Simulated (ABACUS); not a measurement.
The system is KI.

```xyz
2
Lattice="4.2912 0.0000 0.0000 0.0000 4.2912 0.0000 0.0000 0.0000 4.2912" Properties=species:S:1:pos:R:3 pbc="T T T"
I     2.1456    2.1456    2.1456
K     0.0000    0.0000    0.0000
```

Measurements of this composition are mostly on another form, of space group No. 225.

* Program: ABACUS 3.10.1
* Task: single point
* Functional: PBE
* Potentials or basis: PseudoDojo NC SR 0.4.1 PBE standard
* Cutoff: 1007 eV
* Density cutoff: 4027 eV
* Basis: plane waves
* k mesh: 6 × 6 × 6
* Occupations: fermi-dirac, width 0.05 eV
* Spin: no spin polarisation

On this cell: pressure 0.5 GPa; largest force zero by symmetry; band gap on the k mesh 3.33 eV, indirect (least direct gap 3.69 eV).

The same run follows on a disturbed copy (atoms moved at random, drawn with an rms of 0.05 Å):

```xyz
2
Lattice="4.2912 0.0000 0.0000 0.0000 4.2912 0.0000 0.0000 0.0000 4.2912" Properties=species:S:1:pos:R:3 pbc="T T T"
I     2.1775    2.0889    2.1142
K     0.0077    0.0297    0.0412
```

**Question.** What changes?

**Answer.** The energy moves by +1.9 meV/atom; pressure 0.5 GPa; largest force 0.067 eV/Å; band gap on the k mesh 3.33 eV, indirect (least direct gap 3.69 eV).

Forces in eV/Å, atoms in the order of the input:
```
I   -0.014  0.050  0.042
K    0.014 -0.050 -0.042
```

Caveats: spin-orbit coupling is left out, which moves the levels of the heavy elements.

A k mesh can miss the band edges.

Of two timed runs behind this (PBE single point; inputs of 2 atoms), the shorter took 11 s of wall time and the longer 57 s, on 4 MPI ranks of Intel Xeon Platinum 8375C (Ice Lake). Launch command: `OMP_NUM_THREADS=1 mpirun -np 4 abacus > log`. The hosts were shared with other jobs.
